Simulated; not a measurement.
Wanted: the native input for a run.

```yaml
Task: band structure
Functional: r2SCAN
Potentials_or_basis: built-in PAW
Cutoff: "500 eV (not typed: the program's choice for these potentials)"
k_mesh: 7 × 7 × 7
Occupations: fermi-dirac, width 0.05 eV
Spin: no spin polarisation
Path: "[[\"G\", \"L\", \"B1\"], [\"B\", \"Z\", \"G\", \"X\"], [\"Q\", \"F\", \"P1\", \"Z\"], [\"L\", \"P\"]]"
Points_for_each_segment_of_the_path: 10
```

The system is Al2O3.

```
Al O
1.0
     2.39880    1.38495    4.46271
    -2.39880    1.38495    4.46271
     0.00000   -2.76990    4.46271
Al O
4 6
Direct
  0.69320 0.69320 0.69320
  0.30680 0.30680 0.30680
  0.50000 0.50000 0.50000
  0.00000 0.00000 0.00000
  0.10797 0.39604 0.72036
  0.27964 0.89203 0.60396
  0.60396 0.27964 0.89203
  0.39604 0.72036 0.10797
  0.72036 0.10797 0.39604
  0.89203 0.60396 0.27964
```

Measurements of this composition are mostly on another form, of space group No. 167.

These files were run (other wordings do the same):

input.yaml

```yaml
crystal:
  lattice:
    - [2.3988000139, 1.3849478338, 4.4627087]
    - [-2.3988000139, 1.3849478338, 4.4627087]
    - [0.0, -2.7698956675, 4.4627087]
  atoms:
    - { symbol: Al, position: [0.69319815, 0.69319815, 0.69319815] }
    - { symbol: Al, position: [0.30680185, 0.30680185, 0.30680185] }
    - { symbol: Al, position: [0.5, 0.5, 0.5] }
    - { symbol: Al, position: [0.0, 0.0, 0.0] }
    - { symbol: O, position: [0.10797252, 0.39603771, 0.72036147] }
    - { symbol: O, position: [0.27963853, 0.89202748, 0.60396229] }
    - { symbol: O, position: [0.60396229, 0.27963853, 0.89202748] }
    - { symbol: O, position: [0.39603771, 0.72036147, 0.10797252] }
    - { symbol: O, position: [0.72036147, 0.10797252, 0.39603771] }
    - { symbol: O, position: [0.89202748, 0.60396229, 0.27963853] }
hamiltonian:
  xc: r2scan
  pseudopotentials: { kind: paw }
kpoints:
  mp_grid: { grid: [7, 7, 7] }
  band_path:
    path:
      - [[0.0, 0.0, 0.0], [0.5, 0.0, 0.0], [0.5, 0.2308730922, -0.2308730922]]
      - [[0.7691269078, 0.5, 0.2308730922], [0.5, 0.5, 0.5], [0.0, 0.0, 0.0], [0.3654365461, 0.0, -0.3654365461]]
      - [[0.6345634539, 0.3654365461, 0.0], [0.5, 0.5, 0.0], [0.6345634539, 0.6345634539, 0.2308730922], [0.5, 0.5, 0.5]]
      - [[0.5, 0.0, 0.0], [0.7691269078, 0.3654365461, 0.3654365461]]
    npoints: 10
scf:
  occupations: { method: fermi_dirac, width: 0.05 }
  n_extra_bands: 25
output:
  forces: true
  stress: true
  eigenvalues: true
  fatbands: true
```

Potentials or basis: built-in PAW.

Launch:

```bash
$ dft run input.yaml --threads 4 --pin off --max-ram 11264MiB --backend cpu --events-out ev --progress --plain --runs-dir out
```

Results of the run:

* Pressure: 0.8 GPa
* Largest force: 0.043 eV/Å
* Band gap on the k mesh: 6.94 eV, indirect (least direct gap 6.95 eV)
* Band gap along the path: 6.93 eV, indirect (least direct gap 6.95 eV)

Caveat: the PAW data sets come from PBE, with cores solved anew for the run's functional, which leaves a small shift of forces and pressure.

It took 15 s on 4 threads of Arm Neoverse V2, with other jobs on the host, peak memory 0.77 GiB.
